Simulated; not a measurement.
Cs2Pt (P6_3/mmc) from a database structure, relaxed with r2SCAN, was run under altered settings. All numbers are computed, without spin polarisation but where a row says otherwise.

```
Cs Pt
1.0
     5.77088    0.00000    0.00000
    -2.88544    4.99773    0.00000
     0.00000    0.00000    7.91526
Cs Pt
4 2
Direct
  0.66667 0.33333 0.25000
  0.33333 0.66667 0.75000
  0.00000 0.00000 0.00000
  0.00000 0.00000 0.50000
  0.66667 0.33333 0.75000
  0.33333 0.66667 0.25000
```

The base run's other keys:
```yaml
kpoints:
  mp_grid: { grid: [3, 3, 2] }
hamiltonian:
  xc: hse06
scf:
  occupations: { method: fixed }
  n_extra_bands: 5
```

It takes 16 iterations with 4503 plane waves at 420 eV and 6 k points, and leaves a mean stress of +0.65 GPa. The gap over this mesh is 2.632 eV. It ran on 4 threads of Intel(R) Xeon(R) Processor @ 2.50GHz (Skylake/Cascade Lake) (shared host).

Outcomes, with energy and stress as changes against the base:
```csv
setting,outcome,ΔF (meV/atom),Δ mean stress (GPa),gap on the mesh (eV),iterations,wall time
scf.exx.ecutfock_ratio: 1,converged,+44,0.0,2.634,15,72 s
"scf.exx.q_mesh: [5, 5, 5]",refused,–,–,–,–,2.4 s
scf.mixing.ndim: 30,converged,0.0,0.0,2.632,16,63 s
```
A dash marks a value that wasn't obtained or can't be compared. Stress is positive in compression. The base took 110 s. The base's mesh is coarse for a hybrid, so its own values aren't converged.

- scf.exx.ecutfock_ratio: 1. The free energy moves by +44 meV an atom, the mean stress by 0.0 GPa and the gap on the mesh by +0.002 eV (to 2.634). The result is sensitive to this setting.
- scf.exx.q_mesh: [5, 5, 5]. The program doesn't start. Error: invalid value for `scf.exx.q_mesh`: must divide elementwise kpoints.mp_grid.grid

Within 1 meV an atom, 0.1 GPa and 0.005 eV of the base stay: scf.mixing.ndim: 30.

Spin-orbit coupling is left out, which matters wherever the heavy atoms make up the band edges.

The stress of a hybrid is loosely converged in these runs.

The meshes of the hybrids are coarse, so their gaps aren't converged to the digits shown.
